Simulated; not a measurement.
Input and command of a plane-wave DFT calculation:

```yaml
crystal:
  lattice:
    - [15.7, 0.0, 0.0]
    - [0.0, 16.0, 0.0]
    - [0.0, 0.0, 6.6982521893]
  atoms:
    - { symbol: Rb, position: [0.5, 0.5, 0.0] }
    - { symbol: Cl, position: [0.2866798666, 0.5, 0.0] }
    - { symbol: Cl, position: [0.7133201334, 0.5, 0.0] }
    - { symbol: Rb, position: [0.5, 0.2906796191, 0.5] }
    - { symbol: Rb, position: [0.5, 0.7093203809, 0.5] }
    - { symbol: Cl, position: [0.2866798666, 0.2906796191, 0.5] }
    - { symbol: Cl, position: [0.2866798666, 0.7093203809, 0.5] }
    - { symbol: Cl, position: [0.7133201334, 0.2906796191, 0.5] }
    - { symbol: Cl, position: [0.7133201334, 0.7093203809, 0.5] }
    - { symbol: Rb, position: [0.2866798666, 0.5, 0.5] }
    - { symbol: Rb, position: [0.7133201334, 0.5, 0.5] }
    - { symbol: Cl, position: [0.5, 0.5, 0.5] }
    - { symbol: Rb, position: [0.2866798666, 0.2906796191, 0.0] }
    - { symbol: Rb, position: [0.2866798666, 0.7093203809, 0.0] }
    - { symbol: Rb, position: [0.7133201334, 0.2906796191, 0.0] }
    - { symbol: Rb, position: [0.7133201334, 0.7093203809, 0.0] }
    - { symbol: Cl, position: [0.5, 0.2906796191, 0.0] }
    - { symbol: Cl, position: [0.5, 0.7093203809, 0.0] }
basis:
  ecutwfc: 420
kpoints:
  mp_grid: { grid: [1, 1, 5] }
hamiltonian:
  xc: pbe
scf:
  occupations: { method: gaussian, width: 0.05 }
output:
  forces: true
  stress: true
  eigenvalues: true
  populations: true
  write_density: true
  write_potential: true
  elf: true
  volumetric_format: npy
relax:
  adjacent_minimum: "off"
  f_tol: 0.02
  max_steps: 45
  cell: { fix: [a, b, alpha, beta, gamma], stress_tol: 0.03 }
```

```bash
dft run input.yaml --threads 4 --pin off --max-ram 9216MiB --backend cpu --events-out ev --progress --plain --runs-dir out
```

Processor: Intel(R) Xeon(R) Platinum 8259CL CPU @ 2.50GHz (Skylake/Cascade Lake), 4 threads, on a host shared with other jobs.

Q: Estimate time, memory and problem size.

A: About 70 s on 4 threads of Intel(R) Xeon(R) Platinum 8259CL CPU @ 2.50GHz (Skylake/Cascade Lake) (shared host), peak memory 2.7 GiB. It solves 90 bands at 3 k points (the mesh reduced by the symmetry that the task leaves, which can be less than the crystal's) with about 31921 plane waves (on the last cell), in 35 SCF iterations over 5 ionic steps.
